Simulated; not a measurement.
CsAu: pressure against volume

CsAu, Pm-3m, a = 4.373 Å. The structure is a COD entry; whether it is the stable form wasn't checked. The program: PBE, PAW, 420 eV, Γ-centred 6×6×6 mesh on 2 atoms, Gaussian smearing 0.02 eV; no spin polarisation. Symmetry fixes shape and atoms, so the cell is only scaled; pressure is positive in compression.

| V (Å³/atom) | P (GPa) |
| --- | --- |
| 36.792 | 1.79 |
| 38.046 | ? |
| 39.301 | 0.74 |
| 40.555 | 0.34 |
| 41.809 | 0.00 |
| 43.064 | -0.28 |
| 44.318 | -0.52 |
| 45.990 | -0.77 |

Task: Take V0 = 41.809 Å³/atom, fit the third-order Birch–Murnaghan form to the other rows, and predict the missing pressure.

Result: With the Eulerian strain f = ½[(V0/V)^(2/3) − 1] and y = P/[3f(1 + 2f)^(5/2)], the form is the line y = B0 + 1.5 B0 (B0′ − 4) f. Rows (f, y): 0.04448, 10.84; 0.02105, 10.57; 0.01025, 10.51; -0.00976, 10.05; -0.01905, 10.03; -0.03078, 9.77. Means f = 0.002698, y = 10.295; Σ(Δf)² = 0.003889, ΣΔfΔy = 0.05583; the slope is their ratio. y = 10.26 + 14.36 f GPa, so B0 = 10.3 GPa and B0′ = 4 + 2 × (14.36)/(3 × 10.26) = 4.93. At V = 38.046, f = 0.03245, y = 10.726 and P = 1.22 GPa. The run gave 1.22 GPa, the same to the digits shown.

Spin–orbit coupling is left out, which can shift energies with elements as heavy as these.

Wall times with 2 atoms in the input, where recorded: PBE single point (7 runs), 3.7 to 5.4 s each; PBE cell relaxation, 8.9 s. They ran on one thread of Intel Xeon at 2.5 GHz (Skylake/Cascade Lake). This isn't a like-for-like benchmark. The hosts were shared, and the program was a development build.
